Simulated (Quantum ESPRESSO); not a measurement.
# HgS in Quantum ESPRESSO: the effect of target pressure

Crystal: HgS.

```xyz
2
Lattice="0.0000 2.7908 2.7908 2.7908 0.0000 2.7908 2.7908 2.7908 0.0000" Properties=species:S:1:pos:R:3 pbc="T T T"
Hg    0.0000    0.0000    0.0000
S     2.7908    2.7908    2.7908
```

Measurements of this composition are mostly on another form, of space group No. 152.

Alike in all runs:

```yaml
Program: Quantum ESPRESSO 7.5
Task: relaxation of cell and atoms
Functional: PBEsol
Potentials_or_basis: SSSP 1.3 efficiency PBE
Cutoff: 939 eV
Density_cutoff: 6884 eV
k_mesh: 8 × 8 × 8
Occupations: fermi-dirac, width 0.05 eV
Spin: no spin polarisation
```

Each run relaxes the cell or the atoms first.

Problem. One run gave: relaxed volume 18.37 Å³/atom. Which target pressure did it use?
A. 2 GPa
B. 10 GPa
C. 20 GPa
D. 0 GPa
E. 30 GPa

Solution. B.

```tsv
target pressure	relaxed volume (Å³/atom)
0 GPa	20.19
2 GPa	19.74
5 GPa	19.16
10 GPa	18.37
20 GPa	17.19
30 GPa	16.33
```

Caveats: the potentials were made for another functional, which shifts forces and pressure; the volume moved by over 15 % at a fixed basis, so the end points are rough (some runs).

Runs at the PBE level aren't shown here.

Run times: 6 timed runs behind this (PBEsol cell relaxation; inputs of 2 atoms) needed 3.3 to 4 min of wall time each (median 3.5 min), on one thread of Arm Neoverse V1. Launch command: `OMP_NUM_THREADS=1 pw.x -in pw.in > pw.out`. The hosts were shared with other jobs.
